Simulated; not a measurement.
Runs of the program on InTe. It takes space group Fm-3m (No. 225, cubic). The conventional cell has a = 6.160 Å, b = 6.160 Å, c = 6.160 Å, α = 90.00°, β = 90.00°, γ = 90.00°. Around Te (site symmetry m-3m) lie 6 In at 3.08 Å. Around In (site symmetry m-3m) lie 6 Te at 3.08 Å.

| task | level | potentials or basis | cell | k mesh | cutoff (eV) | share of exact exchange | screening of exact exchange | basis error allowed | mesh quality | gap on the mesh (eV) | pressure (GPa) | relaxed volume (Å³/atom) |
| --- | --- | --- | --- | --- | --- | --- | --- | --- | --- | --- | --- | --- |
| single point | HSE(alpha, omega) | all-electron PAW datasets made for the crystal | as given | 4 × 4 × 4 | 270 | 0.1 | 0.2 1/A | - | coarse | none | 1.8 | - |
| single point | HSE(alpha, omega) | all-electron PAW datasets made for the crystal | as given | 4 × 4 × 4 | 270 | 0.25 | 0.2 1/A | - | coarse | none | 0.9 | - |
| relaxation of cell and atoms | BLYP | all-electron LAPW, scalar-relativistic | relaxed | 8 × 8 × 8 | - | - | - | 0.001 eV/atom | not flagged | - | 0.0 | (a) |
| single point | HSE(alpha, omega) | all-electron PAW datasets made for the crystal | as given | 4 × 4 × 4 | 270 | 0.05 | 0.2 1/A | - | coarse | none | 2.2 | - |
| relaxation of cell and atoms | BLYP+D4 | all-electron LAPW, scalar-relativistic | relaxed | 8 × 8 × 8 | - | - | - | 0.001 eV/atom | not flagged | - | 0.0 | 30.85 |
| single point | HSE(alpha, omega) | all-electron PAW datasets made for the crystal | as given | 4 × 4 × 4 | 270 | 0.5 | 0.2 1/A | - | coarse | none | -0.7 | - |
| relaxation of cell and atoms | BLYP+D3(BJ) | all-electron LAPW, scalar-relativistic | relaxed | 8 × 8 × 8 | - | - | - | 0.001 eV/atom | not flagged | - | 0.0 | 30.24 |
| single point | HSE(alpha, omega) | all-electron PAW datasets made for the crystal | as given | 4 × 4 × 4 | 270 | 0.4 | 0.2 1/A | - | coarse | none | (b) | - |

Alike in all rows: no spin polarisation; smearing fermi-dirac 0.05 eV.

Q: Fill in the values left out.

A: (a) 34.31; (b) -0.1.

Caveats: some runs use coarse meshes; the k mesh is thin for a metal, which can move the energy by tens of meV per atom (some runs); the volume moved by over 15 % (some runs).

A k mesh can miss the band edges, and the runs leave out spin-orbit coupling on In, Te.

A gap of «none» marks a metal or a gap under the smearing width.

The runs don't all hold the same shells in valence.

Wall time of the runs with 2 atoms in the input: BLYP+D3(BJ) cell relaxation, 26 s; BLYP+D4 cell relaxation, 29 s; BLYP cell relaxation, 30 s; HSE(alpha single point (5 runs), 36 to 46 s each. They ran on one thread of Arm Neoverse V2. Launch command: `dft run input.yaml --threads 1 --pin off --max-ram 3072MiB --backend cpu --events-out ev --progress --plain --runs-dir out`. The times give a sense of scale, and aren't a controlled comparison. The hosts were shared, and the program was a development build.
